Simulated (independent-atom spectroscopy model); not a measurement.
**PdS: calculated X-ray and electron spectroscopy data**

Density 6.618 g/cm³ (from a DFT-relaxed cell); formula mass 138 g/mol; mass fractions Pd 76.8 %, S 23.2 %.

**Electron backscattering and penetration.** Monte Carlo simulation with 6000 electron tracks, free-atom Dirac elastic cross sections and the Joy-Luo stopping power; no straggling, secondaries or channelling.

Beam tilt 70° from the normal.

```
beam (keV)  backscatter coefficient  mean exit energy / beam energy  depth holding 99 % of tracks (nm)  median deposition depth (nm)  radius holding 90 % of exits (nm)
        15                     0.60                            0.82                                750                           190                                460
        20                     0.61                            0.83                               1200                           300                                710
        30                     0.63                            0.84                               2300                           610                               1400
```

**Microprobe k-ratios.** k-ratios are calculated against notional pure-element standards by Monte Carlo with 8000 tracks; absorption is included, secondary fluorescence is not, and H to Be give no line.

Beam 10 keV at normal incidence, take-off angle 40°.

| line | mass share (%) | k-ratio | k / mass fraction | escaping fraction | mean depth (nm) |
| --- | --- | --- | --- | --- | --- |
| Pd Lα | 76.8 | 0.696 | 0.91 | 0.91 | 120 |
| S Kα | 23.2 | 0.264 | 1.14 | 0.91 | 120 |

Run times: of two timed runs behind this (inputs of 16 atoms), the shorter needed 0.34 s of wall time and the longer 1.2 s, on one thread of Intel Xeon at 2.6 GHz (Ice Lake). The hosts were shared, so the times are rough.
